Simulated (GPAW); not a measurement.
Runs of GPAW 26.7.0 on AlN. The structure is hexagonal, space group P6_3mc (No. 186). The conventional cell has a = 3.113 Å, b = 3.113 Å, c = 4.981 Å, α = 90.00°, β = 90.00°, γ = 120.00°. Al (site symmetry 3m) is surrounded by 4 N at 1.89 Å. Around N (site symmetry 3m) lie 4 Al at 1.89 Å. 

| task | level | potentials or basis | cell | optimizer | fmax | max steps | band path | band points | gap on the mesh (eV) | pressure (GPa) | largest force (eV/Å) |
| --- | --- | --- | --- | --- | --- | --- | --- | --- | --- | --- | --- |
| relaxation of cell and atoms | revPBE | the program's PAW data sets (release 1.2.1) made for this functional, pw | relaxed | LBFGS | 0.02 eV/Å | 60 | - | - | (b) | -0.1 | 0.01 |
| band structure | BP86 | PAW data sets generated in the run's folder for this functional, pw | as given | - | - | - | GMKGALHA,LM,KH | 60 | (c) | 4.8 | 0.13 |
| band structure | r4SCAN | GPAW PAW data sets (gpaw-data 1.2.1), pw | as given | - | - | - | GMKGALHA,LM,KH | 100 | (a) | -0.8 | - |
| band structure | mBEEF | GPAW PAW data sets (gpaw-data 1.2.1), pw | as given | - | - | - | GMKGALHA,LM,KH | 60 | 5.04 | -1.4 | 0.12 |

Alike in all rows: no spin polarisation; k mesh 7 × 7 × 4; cutoff (eV) 800; smearing fermi-dirac 0.05 eV.

Question: Estimate the missing entries.

Answer: (a) 4.88; (b) 3.90; (c) 4.31.

Caveats: the PAW data sets were made with another functional, which shifts forces and pressure a little (some runs); the real-space grid changes only in steps as the cell moves (some runs); the forces don't sum to zero, a sign of grid noise (some runs).

Runs at the PBE level aren't shown here.

Wall time of the runs with 4 atoms in the input: BP86 band structure, 38 s; mBEEF band structure, 1.9 min; revPBE cell relaxation, 2.8 min; r4SCAN band structure, 4 min. They ran on one thread of various Arm Neoverse and Intel Xeon processors. The times give a sense of scale, and aren't a controlled comparison. The hosts were shared with other jobs.
